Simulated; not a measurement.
Input and command of a calculation (plane waves; scalar-relativistic PAW potentials unless the input names others):

```yaml
crystal:
  lattice:
    - [4.4964404834, -1.6171420054, 0.0119335759]
    - [4.4964404834, 1.6171420054, 0.0119335759]
    - [-3.7022516208, 0.0, 6.4126677273]
  atoms:
    - { symbol: V, position: [0.8459101777, 0.8459101777, 0.8062464504] }
    - { symbol: V, position: [0.1540898223, 0.1540898223, 0.1937535496] }
    - { symbol: As, position: [0.1473851728, 0.1473851728, 0.5343054262] }
    - { symbol: As, position: [0.8526148272, 0.8526148272, 0.4656945738] }
    - { symbol: As, position: [0.5958562971, 0.5958562971, 0.8926726423] }
    - { symbol: As, position: [0.4041437029, 0.4041437029, 0.1073273577] }
basis:
  ecutwfc: 420
kpoints:
  mp_grid: { grid: [12, 12, 6] }
hamiltonian:
  Xc: pbesol
scf:
  occupations: { method: gaussian, width: 0.1 }
  max_iter: 75
output:
  forces: true
  eigenvalues: true
  stress: true
```

```bash
dft run input.yaml --threads 2 --pin off --max-ram 5120MiB --backend cpu --events-out ev --progress --plain --runs-dir out
```

Q: Will this input run?

A: The program refuses it, because of a misspelt key (the key hamiltonian.xc typed as Xc). With the key spelt rightly it is accepted.

Abridged log:
```
Error: YAML parse error: error: line 18 column 3: unknown field `Xc`, expected one of xc, dispersion, noncollinear_xc, pseudopotentials, hubbard, deformation_potential_offset, integrals
  --> <input>:18:3
   |
16 |   mp_grid: { grid: [12, 12, 6] }
17 | hamiltonian:
18 |   Xc: pbesol
   |   ^ unknown field `Xc`, expected one of xc, dispersion, noncollinear_xc, pseudopotentials, hubbard, deformation_potential_offset, integrals
19 | scf:
20 |   occupations: { method: gaussian, width: 0.1 }
   |
```